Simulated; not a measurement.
The calculation used an electronic-structure code, DFT PBE, scalar-relativistic, plane waves, PAW. Settings: cutoff 420 eV, Γ-centred meshes spaced at most about 0.3 Å⁻¹, and about 0.25 Å⁻¹ or finer for metals (2π included), Gaussian smearing. No spin polarisation.

Temperature and zero-point effects are left out.

Two forms of TiGe2 were relaxed alike.

A.

```yaml
crystal:
  lattice:
    - [3.00047, 0.00000, 0.00000]
    - [-1.50023, 2.59848, 0.00000]
    - [0.00000, 0.00000, 6.56073]
  atoms:
    - { symbol: Ti, position: [0.00000, 0.00000, 0.00000] }
    - { symbol: Ge, position: [0.66667, 0.33333, 0.67675] }
    - { symbol: Ge, position: [0.33333, 0.66667, 0.32325] }
```

B.

```yaml
crystal:
  lattice:
    - [0.00000, 4.33068, 4.41387]
    - [2.53527, 0.00000, 4.41387]
    - [2.53527, 4.33068, 0.00000]
  atoms:
    - { symbol: Ti, position: [0.75000, 0.75000, 0.75000] }
    - { symbol: Ti, position: [0.50000, 0.50000, 0.50000] }
    - { symbol: Ge, position: [0.08121, 0.41879, 0.08121] }
    - { symbol: Ge, position: [0.41879, 0.08121, 0.41879] }
    - { symbol: Ge, position: [0.16879, 0.83121, 0.16879] }
    - { symbol: Ge, position: [0.83121, 0.16879, 0.83121] }
```

Question: Which is lower in energy, and by how much?

Answer: B is lower, by 0.31 eV/atom. A has Ti and Ge ordered on fcc sites, space group P-3m1 (No. 164), 17.1 Å³/atom and no gap on its mesh; B has space group Fddd (No. 70), 16.2 Å³/atom and no gap. Counting Ge atoms around Ti (those within 1.25 times the shortest such distance or 1.15 times the sum of covalent radii), A has Ti 6 and B has Ti 10. The denser one is the lower, and pressure would at first widen the difference. In A, Ti has 6 Ge at 2.74 Å and 6 Ti at 3.00 Å; Ge has 3 Ti at 2.74 Å and 9 Ge at 2.89–3.00 Å. In B, Ti is surrounded by 4 Ge at 2.64 Å, 6 Ge at 2.87–2.93 Å and 4 Ti at 3.34 Å; Ge is surrounded by 2 Ti at 2.64 Å, 2 Ge at 2.66 Å, 3 Ti at 2.87–2.93 Å, 3 Ge at 2.90–2.92 Å and 4 Ge at 3.34 Å. Origin: A, invented; B, reached from a cell as deposited in COD.

Cells relaxed within their symmetry can be saddle points.

TiGe2 clearly favours B over A, by 0.31 eV/atom, a margin too large to be plausibly reversed by ordinary functional error. B matches the C54-type structure known for this digermanide, so the ordering agrees with experiment.

The preference probably comes from better mixing of the two elements. A stacks whole planes of Ti and Ge, so each Ti spends six of its close contacts on other Ti atoms at 3.00 Å. In B the Ti–Ti separations open to 3.34 Å and the count of Ge around Ti rises from 6 to 10, which favours hybridisation between Ti 3d and Ge 4p states. The gain isn't a uniform shortening: four Ti–Ge contacts are shorter than those in A, while the other six are longer. Ge also gains two closer Ge neighbours at 2.66 Å, still longer than a normal Ge–Ge single bond, so they suggest only a weak additional covalent contribution within a metallic framework.

The comparison doesn't test B against the C49 structure type or against decomposition into other germanides.
